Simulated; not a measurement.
# Which functional gave which column?

MoSe₂ in space group P6_3/mmc was relaxed by PAW and its harmonic phonons by finite displacements (no LO-TO term; negative means unstable) computed by all-electron LAPW, scalar-relativistic, once under each of LDA, PBEsol, r²SCAN.

```tsv
quantity	A	B	C
volume (Å³/atom)	19.41	20.24	21.70
cell	a = 3.248, c = 12.742 Å	a = 3.269, c = 13.121 Å	a = 3.320, c = 13.639 Å
highest mode	357 cm⁻¹	352 cm⁻¹	353 cm⁻¹
lowest optical at Γ	28.6 cm⁻¹	22.8 cm⁻¹	17.2 cm⁻¹
```

Task: Which column belongs to which functional?

Result: A is LDA, B is PBEsol, C is r²SCAN. The volumes rise from LDA over PBEsol to r²SCAN here. LDA's overbinding makes it the smallest as a rule; the order of the other two is common but has exceptions.

Settings: (A) k mesh 6×6×2, fixed occupations, basis error target 1 meV/atom. (B) k mesh 6×6×2, fixed occupations, basis error target 1 meV/atom. (C) k mesh 6×6×2, fixed occupations, basis error target 0.5 meV/atom.

Caveats: no dispersion correction, so the spacing and stiffness between layers or molecules are poor; zone-boundary modes aren't tested.

Wall times, where recorded: PBEsol phonon run, 4.1 min on 2 threads of Intel Xeon Platinum 8488C (Sapphire Rapids); LDA phonon run, 6.8 min on 2 threads of Arm Neoverse V2; r2SCAN phonon run, 10 min on 2 threads of Arm Neoverse V2. This isn't a like-for-like benchmark. The hosts were shared with other jobs. The program was a development build.
